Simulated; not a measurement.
ThSi2:

```
Th Si
1.0
     3.98500    0.00000    0.00000
    -1.99250    3.45111    0.00000
     0.00000    0.00000    4.22000
Th Si
1 2
Direct
  0.00000 0.00000 0.00000
  0.66667 0.33333 0.50000
  0.33333 0.66667 0.50000
```

Base run:

* Program: an electronic-structure code
* Functional: LDA
* Potentials or basis: built-in PAW
* Cutoff: 420 eV
* Density cutoff: 1680 eV
* k mesh: 8 × 8 × 6
* Occupations: fermi-dirac, width 0.05 eV
* Spin: no spin polarisation
* Hubbard terms: Th f U = 2 eV

Its results: band gap on the k mesh none (metal or under the smearing width); pressure 2.9 GPa.

After a change of settings the same cell gave: band gap on the k mesh none (metal or under the smearing width); pressure 5.4 GPa. Which change was it?
A. occupations from fermi-dirac, width 0.05 eV to gaussian, width 0.02 eV; hubbard terms from Th f U = 2 eV to none; hubbard projectors from ortho-atomic (the default) to none
B. functional from LDA to PBEsol; hubbard terms from Th f U = 2 eV to none; hubbard projectors from ortho-atomic (the default) to none
C. hubbard terms from Th f U = 2 eV to Th f U = 6 eV
D. hubbard terms from Th f U = 2 eV to Th f U = 5 eV

D.

Caveats: the magnetic or orbital state may not be the lowest; spin-orbit coupling is left out, which moves the levels of the heavy elements; U without spin polarisation on a metal has little footing; the PAW data sets come from PBE, with cores solved anew for the run's functional, which leaves a small shift of forces and pressure; the U is typed as a test and isn't derived for this compound.

Not every run made on this cell is shown here.

Wall time of the runs with 3 atoms in the input: LDA single point (2 runs), 1.1 to 1.6 s each on 2 threads of Arm Neoverse V2; LDA+U single point (6 runs), 2.1 to 2.9 s each on 2 threads of Arm Neoverse V2; PBEsol band structure, 3.7 s on 2 threads of Arm Neoverse V1. Launch command: `dft run input.yaml --threads 2 --pin off --max-ram 5632MiB --backend cpu --events-out ev --progress --plain --runs-dir out`. This isn't a like-for-like benchmark. The hosts were shared, and the program was a development build.
